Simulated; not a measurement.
The cell is La4N2S3 (Pnnm) from a database structure; cell and atoms were relaxed with r2SCAN. Space group Pnnm (No. 58), orthorhombic; a = 6.723 Å, b = 15.664 Å, c = 4.086 Å in the conventional setting, 23.90 Å³ an atom. La has 2 N at 2.43 Å and 4 S at 3.04–3.06 Å; La has 2 N at 2.35–2.40 Å and 4 S at 2.96 Å; S has 5 La at 2.96–3.06 Å; S has 6 La at 2.96–3.04 Å; N has 4 La at 2.35–2.43 Å.

```cif
data_structure
_symmetry_space_group_name_H-M 'Pnnm'
_symmetry_Int_Tables_number 58
_cell_length_a 6.7230
_cell_length_b 15.6636
_cell_length_c 4.0859
_cell_angle_alpha 90.000
_cell_angle_beta 90.000
_cell_angle_gamma 90.000
_cell_volume 430.27
loop_
_atom_site_label
_atom_site_type_symbol
_atom_site_symmetry_multiplicity
_atom_site_Wyckoff_symbol
_atom_site_fract_x
_atom_site_fract_y
_atom_site_fract_z
_atom_site_occupancy
La1 La 4 g 0.27148 0.84445 0.00000 1
La2 La 4 g 0.71973 0.93498 0.50000 1
S1 S 4 g 0.21070 0.70154 0.50000 1
S2 S 2 a 0.00000 0.00000 0.00000 1
N1 N 4 g 0.87306 0.58307 0.00000 1
```

3 runs of a PAW code on this cell differ in the functional (and in the settings that go with it). Levels are in eV from each run's valence top; v1 is the last filled band, c1 the first empty one.

Run A, mean stress +0.1 GPa (compression positive):

| point | v4 | v3 | v2 | v1 | c1 | c2 |
| --- | --- | --- | --- | --- | --- | --- |
| Γ | -0.78 | -0.60 | -0.57 | -0.56 | 1.18 | 1.29 |
| X | -0.71 | -0.71 | -0.33 | -0.33 | 2.06 | 2.06 |
| S | -0.74 | -0.74 | -0.33 | -0.33 | 2.11 | 2.11 |
| Y | -0.78 | -0.78 | -0.57 | -0.57 | 1.29 | 1.29 |

Run B, mean stress -0.8 GPa (compression positive):

| point | v4 | v3 | v2 | v1 | c1 | c2 |
| --- | --- | --- | --- | --- | --- | --- |
| Γ | -0.87 | -0.64 | -0.60 | -0.59 | 2.65 | 2.79 |
| X | -0.77 | -0.77 | -0.37 | -0.37 | 3.73 | 3.73 |
| S | -0.81 | -0.81 | -0.36 | -0.36 | 3.81 | 3.81 |
| Y | -0.86 | -0.86 | -0.61 | -0.61 | 2.77 | 2.77 |

Run C, mean stress 0.0 GPa (compression positive):

| point | v4 | v3 | v2 | v1 | c1 | c2 |
| --- | --- | --- | --- | --- | --- | --- |
| Γ | -0.81 | -0.64 | -0.57 | -0.56 | 1.42 | 1.54 |
| X | -0.75 | -0.75 | -0.35 | -0.35 | 2.35 | 2.35 |
| S | -0.78 | -0.78 | -0.35 | -0.35 | 2.40 | 2.40 |
| Y | -0.81 | -0.81 | -0.57 | -0.57 | 1.53 | 1.53 |

Problem. Match the runs to PBE, r2SCAN, PBE0.

Solution. A is PBE, B is PBE0, C is r2SCAN. In order of the gap: PBE 1.18, r2SCAN 1.42, PBE0 2.65 eV.

Spin-unpolarised throughout; all numbers are computed.

Spin-orbit coupling is left out.

The program warns that its thresholds are loose for a hybrid's stress.

The meshes of the hybrids are coarse, so their gaps aren't converged to the digits shown.

Wall-clock times with 18 atoms in the input: PBE band structure, 5.2 s; r2SCAN single point, 7.2 s; PBE relaxation, 16 s; r2SCAN relaxation, 18 s; PBE0 single point, 2.5 min. They ran on one NVIDIA H100 GPU, with 4 threads of AMD EPYC 7R13 (Zen 3). Each time covers all that its run computed. The hosts were shared with other jobs. The program was a development build.
